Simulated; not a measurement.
# Ti (P6/mmm), clamped-ion strain scan

These are results of an electronic-structure code, DFT PBEsol, scalar-relativistic, plane waves, PAW, not measurements. The runs took a 420 eV cutoff, a Γ-centred 12×12×18 mesh and Gaussian smearing (0.15 eV). No spin polarisation. Energies are free energies at this smearing, counted from the undisturbed cell; pressure is positive in compression.

Zero of the scan (relaxed at this level; this form isn't the usual structure):

```
Ti
1.0
     4.51529    0.00000    0.00000
    -2.25765    3.91036    0.00000
     0.00000    0.00000    2.79879
Ti
3
Direct
  0.00000 0.00000 0.00000
  0.33333 0.66667 0.50000
  0.66667 0.33333 0.50000
```

The cell is strained by ε times the Voigt pattern (0, 0, 0, 0, 0, 1) (xx, yy, zz, yz, xz, xy; engineering shear) with fractional coordinates fixed. The cell is metallic on the mesh throughout.

Q: Over the sampled range (-0.1000 to 0.0875), is the undisturbed cell the lowest point?

A: Yes, every other sampled point lies higher.

The scan:

```tsv
ε	ΔE (meV/atom)
-0.1000	29.2
-0.0500	7.5
0.0000	0.0
0.0125	0.5
0.0250	1.9
0.0375	4.3
0.0625	11.7
0.0750	16.7
0.0875	22.5
```

Time and hardware: 9 of the runs behind this (PBEsol single point; inputs of 3 atoms) took 12 to 37 s of wall time each (median 32 s), on one thread of Intel Xeon Platinum 8488C (Sapphire Rapids). The hosts were shared, and the program was a development build.
